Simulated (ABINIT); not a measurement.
Write the native input for ABINIT 10.8.3 (patched build) that does the following.

- Task: single point
- Functional: PBE
- Potentials or basis: JTH PAW PBE v2.0
- Cutoff: 599 eV
- k mesh: 5 × 5 × 5
- Occupations: fermi-dirac, width 0.05 eV
- Spin: no spin polarisation
- Fine-grid cutoff: 1197.3 eV
- Exchange and correlation inside the PAW spheres: full angular mesh (pawxcdev 0, this build's default; the released program takes 1)

The system is InTe.

```
Te In
1.0
     0.00000    3.08000    3.08000
     3.08000    0.00000    3.08000
     3.08000    3.08000    0.00000
Te In
1 1
Direct
  0.50000 0.50000 0.50000
  0.00000 0.00000 0.00000
```

One way to write it, as run:

run.abi

```
# Pseudopotentials
pp_dirpath "./"
pseudos "Te.GGA_PBE-JTH.xml, In.GGA_PBE-JTH.xml"

# Structure
acell 8.231227049 8.231227049 8.231227049
rprim
     0.0000000000     0.7071067812     0.7071067812
     0.7071067812     0.0000000000     0.7071067812
     0.7071067812     0.7071067812     0.0000000000
ntypat 2
znucl 52 49
natom 2
typat 1 2
xcart
     5.8203564638     5.8203564638     5.8203564638
     0.0000000000     0.0000000000     0.0000000000

# Plane-wave basis
ecut 598.650497 eV
pawecutdg 44.0

# k points
kptopt 1
ngkpt 5 5 5
nshiftk 1
shiftk 0.0 0.0 0.0

# Exchange and correlation
ixc 11

# Bands and occupations
nband 14
occopt 3
tsmear 0.05 eV

# SCF cycle
nstep 100
tolvrs 1.0e-9

# Output
iomode 3
prtwf 0
prteig 0
prtebands 0
enunit 1
prtvol 2
prtden 1
prtvha 1
prtvclmb 1
prtpot 1
```

Potentials or basis: JTH PAW PBE v2.0.

Run with:

```sh
$ abinit run.abi > log 2>&1
```

It gave:

The pressure is 2.7 GPa and the band gap on the k mesh is none (metal or under the smearing width). The valence electrons inside the program's atomic spheres are Te 3.13; In 11.10.

Wall time 11 s on 1 thread of Arm Neoverse V1 (shared host), peak memory 0.12 GiB.
